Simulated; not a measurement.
Run, LiMnO2

input.yaml

```yaml
crystal:
  lattice:
    - [4.59242682, 0.0, 0.0]
    - [0.0, 2.81605681, 0.0]
    - [0.0, 0.0, 5.7700159]
  atoms:
    - { symbol: Li, position: [0.25, 0.25, 0.083] }
    - { symbol: Li, position: [0.75, 0.75, 0.917] }
    - { symbol: Mn, position: [0.25, 0.25, 0.631] }
    - { symbol: Mn, position: [0.75, 0.75, 0.369] }
    - { symbol: O, position: [0.75, 0.25, 0.141] }
    - { symbol: O, position: [0.25, 0.75, 0.859] }
    - { symbol: O, position: [0.75, 0.25, 0.612] }
    - { symbol: O, position: [0.25, 0.75, 0.388] }
  symmetry: { tolerance: 0.0003 }
kpoints:
  mp_grid: { grid: [7, 10, 5], shift: [0, 0, 0] }
  band_path:
    path:
      - [0.0, 0.0, 0.0]
      - [0.0, 0.5, 0.0]
      - [-0.5, 0.5, 0.0]
      - [-0.5, 0.0, 0.0]
      - [0.0, 0.0, 0.0]
      - [0.0, 0.0, 0.5]
      - [0.0, 0.5, 0.5]
      - [-0.5, 0.5, 0.5]
      - [-0.5, 0.0, 0.5]
      - [0.0, 0.0, 0.5]
      - [0.0, 0.5, 0.0]
    npoints: 6
magnetization:
  spin_polarized: false
scf:
  occupations: { method: fermi_dirac }
  lower_state_search: "off"
  max_iter: 200
hamiltonian:
  pseudopotentials: { kind: paw }
  xc: lda
basis:
  ecutwfc: 420
  fft_grid_basis: typed
output:
  forces: true
  stress: true
  eigenvalues: true
  bader: true
  populations: true
  elf: true
  write_potential: true
  volumetric_format: npy
  dos:
    e_range: [-12, 8]
    de: 0.05
    projected: { site_lists: { Li: [Li], Mn: [Mn], O: [O] } }
checkpoint:
  read: saved_state
```

The run starts from an earlier solution of this cell. 

Parts of the output:

```
SCF iter   1: F=—  Δρ=3.85e-3  dr2=3.02e-3
SCF iter   2: F=—  Δρ=2.00e-3  dr2=9.26e-4
SCF iter   3: F=—  Δρ=1.07e-3  dr2=2.31e-4
SCF iter   4: F=—  Δρ=1.41e-4  dr2=1.58e-5
SCF iter   5: F=—  Δρ=9.76e-5  dr2=4.33e-6
SCF iter   6: F=—  Δρ=3.80e-5  dr2=6.93e-7
SCF iter   7: F=-10308.7778 eV  Δρ=1.09e-5  dr2=9.86e-8
Free energy (F): -10308.7778 eV
Harris-Foulkes:  -10308.7778 eV  (|F-HF|=3.66e-8)
Internal energy: -10308.3890 eV  (E = F + TS)
E sigma→0 (E₀):  -10308.5834 eV
Entropy (-TS):   -0.3888 eV (-48.595 meV/atom)
Fermi energy:    9.2929 eV
--- Per-component energies (eV) ---
  E_band       = -776.5907
  E_kinetic    = 1339.8023
  E_local      = -6455.3514  (includes V_loc(G=0)·N_el)
  E_nonlocal   = 622.7654
  E_hartree    = 2580.6486
  E_xc         = -534.2737
  E_vxc        = -687.5363  (∫ρ·V_xc dr)
  E_paw        = -3103.7713  (= ΣΔE_a)
  E_vpaw       = -757.5630  (= ΣTr[D̂ρ^β])
  E_aug_tail   = 0.0098  (compensation charges beyond the density's cutoff)
  E_ewald      = -4759.3743
  E_core_change = 1.1556  (= ΣΔE_core)
  E_smearing   = -0.3888  (= −TS)
--- Forces (eV/Å), atoms counted from 1 ---
  atom   1  Li     0.0000     0.0000     0.6478
  atom   2  Li     0.0000     0.0000    -0.6478
  atom   3  Mn     0.0000     0.0000    -0.5206
  atom   4  Mn     0.0000     0.0000     0.5206
  atom   5  O      0.0000     0.0000     1.5339
  atom   6  O      0.0000     0.0000    -1.5339
  atom   7  O      0.0000     0.0000    -1.0964
  atom   8  O      0.0000     0.0000     1.0964
--- Stress (GPa, compression-positive) ---
      -27.9675       0.0000       0.0000
        0.0000     -28.3476       0.0000
        0.0000       0.0000     -21.4459
  P = ⅓ Tr σ = -25.9204 GPa (-259.204 kbar)
--- Bader charges: 8 sites ---
  site symbol  charge [e]  shift [e]
     0     Li      0.8858     0.0010
     1     Li      0.8858     0.0010
     2     Mn      1.4558     0.0044
     3     Mn      1.4558     0.0044
     4      O     -1.2083     0.0037
     5      O     -1.2083     0.0037
     6      O     -1.1333     0.0017
     7      O     -1.1333     0.0017
```

Origin: a database entry at a rescaled volume. Caveats: no spin polarisation, so a magnetic state may lie lower; atoms or cell far from equilibrium.

Run time: the run behind this (8 atoms in its input) took 1.9 min of wall time on one thread (processor not recorded). The program was a development build.
